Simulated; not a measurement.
Input and command of a calculation (plane waves; scalar-relativistic PAW potentials unless the input names others):

```yaml
crystal:
  lattice:
    - [4.025, 0.0, 0.0]
    - [0.0, 4.025, 0.0]
    - [0.0, 0.0, 4.025]
  atoms:
    - { symbol: K, position: [0.0, 0.0, 0.0] }
    - { symbol: Mg, position: [0.5, 0.5, 0.5] }
    - { symbol: H, position: [0.0, 0.5, 0.5] }
    - { symbol: H, position: [0.5, 0.0, 0.5] }
    - { symbol: H, position: [0.5, 0.5, 0.0] }
basis:
  ecutwfc: 420
kpoints:
  mp_grid: { grid: [8, 8, 8] }
hamiltonian:
  xc: pbe
scf:
  occupations: { method: gaussian, width: 0.02 }
  mixing: { algorithm: broyden, beta: 0.95, ndim: 1, preconditioner: none }
  max_iter: 80
output:
  forces: true
  eigenvalues: true
  stress: true
```

```bash
dft run input.yaml --threads 1 --pin off --max-ram 2560MiB --backend cpu --events-out ev --progress --plain --runs-dir out
```

Abridged log:
```
Basis set: ecut = 420 eV, 1309 PW (Γ), exchange–correlation on 54×54×54 points (8 copies of the dense FFT grid, shifted against one another)
Bands: 16, of which v1, the nominal top of the filled ones, is band 11 counted from 1 (10 counted from 0)
Symmetry: 48 space group operations
k-points: 35 of 512
SCF iter   1: F=—  HF=-3510.504465 eV  |F-HF|=—  |Δ(HF+E_count)|=         —  Δρ=3.92e-4  dr2=3.94e-5  ethr=1.77e-3  ⟨swp⟩=6.2  Hψ=3250  notcnv=0
SCF iter   2: F=—  HF=-3510.503740 eV  |F-HF|=—  |Δ(HF+E_count)|=   7.25e-4  Δρ=3.27e-4  dr2=2.92e-5  ethr=1.79e-7  ⟨swp⟩=3.0  Hψ=1533  notcnv=0  defer=6  κ⁻¹=1.0e0(r=1)
SCF iter   3: F=—  HF=-3510.503708 eV  |F-HF|=—  |Δ(HF+E_count)|=   3.15e-5  Δρ=6.17e-5  dr2=7.20e-7  ethr=1.33e-7  ⟨swp⟩=2.0  Hψ=876  notcnv=0  κ⁻¹=1.0e0(r=1)
automatic band count: iteration 3 solves 15 bands in place of 16: the levels show a gap, and the empty bands left out lie too high to hold charge; the band table lists the bands solved (type scf.n_extra_bands for more)
SCF iter   4: F=-3510.503708 eV  HF=-3510.503708 eV  |F-HF|=5.24e-8  |Δ(HF+E_count)|=   5.53e-7  Δρ=1.07e-5  dr2=4.11e-8  ethr=4.55e-10  ⟨swp⟩=5.7  Hψ=2499  notcnv=0
SCF 1 converged in 4 iterations: F = -3510.503708 eV  dr2 = 4.11e-8
SCF converged after 4 iterations
Stability not checked: this state was not tested for a lower state beside it, because the mixer in use, unlike msr1, does not test its closes by its own steps (another_mixer; see scf.mixing.algorithm and scf.lower_state_search)
Free energy (F): -3510.503708 eV
Harris-Foulkes:  -3510.503708 eV  (|F-HF|=5.24e-8)
Internal energy: -3510.503708 eV  (E = F + TS)
E sigma→0 (E₀):  -3510.503708 eV
Fermi energy:    4.263749 eV
--- Forces (eV/Å), atoms counted from 1 ---
  atom   1  K      0.00000000     0.00000000     0.00000000
  atom   2  Mg     0.00000000     0.00000000     0.00000000
  atom   3  H      0.00000000     0.00000000     0.00000000
  atom   4  H      0.00000000     0.00000000     0.00000000
  atom   5  H      0.00000000     0.00000000     0.00000000
--- Stress (GPa, compression-positive) ---
       -0.035036       0.000000       0.000000
        0.000000      -0.035036       0.000000
        0.000000       0.000000      -0.035036
  P = ⅓ Tr σ = -0.0350 GPa (-0.350 kbar)
```

One setting here is unusual or wrong in general: mixing far too strong (scf.mixing: not typed → {"algorithm": "broyden", "beta": 0.95, "ndim": 1, "preconditioner": "none"}). For this cell it did little harm to the result: the run converged in 4 SCF iterations with an energy at zero smearing within 0.01 meV/atom of the reference's, pressure -0.04 GPa, largest force 0.000 eV/Å, gap on the mesh 2.45 eV. A reference run from the same start on usual settings converged with pressure -0.04 GPa, largest force 0.000 eV/Å, gap on the mesh 2.45 eV.

Of two timed runs behind this (inputs of 5 atoms), the shorter needed 2.8 s of wall time and the longer 73 s, on one thread (processor not recorded). For example: PBE single point, 73 s. The program was a development build.
